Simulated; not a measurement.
Input of a run:

File input.yaml:

```yaml
crystal:
  lattice:
    - [-2.2370915, 6.706784095, 3.2243583125]
    - [2.2370915, -6.706784095, 3.2243583125]
    - [2.2370915, 6.706784095, -3.2243583125]
  atoms:
    - { symbol: Te, position: [0.370984, 0.0234335, 0.3475505] }
    - { symbol: Te, position: [0.9731835, 0.9731835, 0.0] }
    - { symbol: Te, position: [0.675883, 0.0234335, 0.6524495] }
    - { symbol: In, position: [0.078747, 0.240054, 0.838693] }
    - { symbol: In, position: [0.401361, 0.240054, 0.161307] }
hamiltonian:
  xc: pbesol
  pseudopotentials: { kind: paw }
kpoints:
  mp_grid: { grid: [7, 7, 7] }
scf:
  occupations: { method: fermi_dirac, width: 0.05 }
output:
  forces: true
  stress: true
  eigenvalues: true
```

Potentials or basis: built-in PAW.

The run is started by

```bash
$ dft run input.yaml --threads 2 --pin off --max-ram 5632MiB --backend cpu --events-out ev --progress --plain --runs-dir out
```

(1) What does it give for the pressure?

(2) Estimate the largest force.

## Answers

(1) -1.8 GPa.

(2) 0.103 eV/Å.

Caveat: the PAW data sets come from PBE, with cores solved anew for the run's functional, which leaves a small shift of forces and pressure.
